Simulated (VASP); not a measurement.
Set up this calculation in VASP 6.6.1, as the native input.

```
Task                   : dielectric tensor
Functional             : PBEsol
Potentials or basis    : VASP PAW PBE potentials, release 64 (Mo_sv, Se)
Cutoff                 : 520 eV
k mesh                 : 9 × 9 × 2
Occupations            : gaussian, width 0.02 eV
Spin                   : no spin polarisation
Further INCAR settings : ALGO = Normal; EDIFF = 1e-08
```

The structure of MoSe2 lies in POSCAR:

```
MoSe2
1.0
    3.3210629485      0.0000000000      0.0000000000
   -1.6605314743      2.8761248810      0.0000000000
    0.0000000000      0.0000000000     22.8938069200
Mo Se
2 4
Direct
    0.3333333333      0.6666666667      0.8519634500
    0.6666666667      0.3333333333      0.1480365500
    0.6666666667      0.3333333333      0.7797620600
    0.3333333333      0.6666666667      0.0757608300
    0.6666666667      0.3333333333      0.9242391700
    0.3333333333      0.6666666667      0.2202379400
```

One way to write it, as run:

INCAR

```
SYSTEM = MoSe2
ALGO = Normal
EDIFF = 1E-8
ENCUT = 520
GGA = PS
ISIF = 2
ISMEAR = 0
LASPH = .TRUE.
LCHARG = .FALSE.
LEPSILON = .TRUE.
LREAL = .FALSE.
LWAVE = .FALSE.
NELM = 100
PREC = Accurate
SIGMA = 0.02
```

KPOINTS

```
k-points
0
G
  9 9 2
  0 0 0
```

Potentials or basis: VASP PAW PBE potentials, release 64 (Mo_sv, Se).

Run with:

```console
$ cat potpaw_PBE.64/Mo_sv/POTCAR potpaw_PBE.64/Se/POTCAR > POTCAR
$ mpirun -np 1 vasp_std > vasp.out
```

Results of the run:

| Item | Value |
| --- | --- |
| Band gap on the k mesh | 1.27 eV, indirect (least direct gap 1.40 eV) |
| Electronic dielectric tensor (diagonal) | 9.90, 9.90, 1.96 |
| Born charges (mean of the diagonal) | Mo -1.36; Se +0.71, +0.65 e |

Run time: 47 min on 1 thread of Intel(R) Xeon(R) Platinum 8488C (Sapphire Rapids), on a shared host, peak memory 0.98 GiB.
